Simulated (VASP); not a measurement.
# SnS2: single point with PBE+D3(BJ)

SnS2, a slab with vacuum:

```
S Sn
1.0
     3.66465    0.00000    0.00000
    -1.83232    3.23715    0.00000
     0.00000    0.00000   31.91554
S Sn
2 1
Direct
  0.00011 0.00023 0.45392
  0.66655 0.33311 0.54611
  0.33333 0.66667 0.50001
```

The cell isn't the ideal one: strain along y +0.020, atoms relaxed.

| Item | Value |
| --- | --- |
| Program | VASP 6.6.1 |
| Task | single point |
| Functional | PBE |
| Dispersion | D3(BJ) |
| Potentials or basis | VASP PAW PBE potentials, release 64 (S, Sn_d) |
| Cutoff | 520 eV |
| k mesh | 9 × 9 × 1 |
| Occupations | gaussian, width 0.02 eV |
| Spin | no spin polarisation |
| Dipole correction | yes |
| Further INCAR settings | ALGO = Fast; EDIFF = 1e-06; NBANDS = 20 |

```
Largest force              : 0.003 eV/Å
Band gap on the k mesh     : 1.57 eV, indirect (least direct gap 1.86 eV)
Dispersion energy per atom : -0.228 eV
```

Forces in eV/Å, atoms in the order of the input:
```
S    0.000 -0.001  0.003
S    0.000  0.001 -0.003
Sn   0.000  0.000  0.000
```

Levels at points of the mesh, in eV from the valence-band top:
```tsv
k point	band 9	band 10	band 11	band 12	band 13	band 14	band 15	band 16	band 17	band 18
(0.00, 0.00, 0.00)	-0.78	-0.54	-0.48	-0.19	-0.10	2.31	3.75	5.29	5.48	6.39
```

Run time: 4.8 min on 1 thread of Intel(R) Xeon(R) Platinum 8259CL CPU @ 2.50GHz (Skylake/Cascade Lake), with other jobs on the host, peak memory 0.55 GiB.

Caveat: spin-orbit coupling is left out, which moves the levels of the heavy elements.
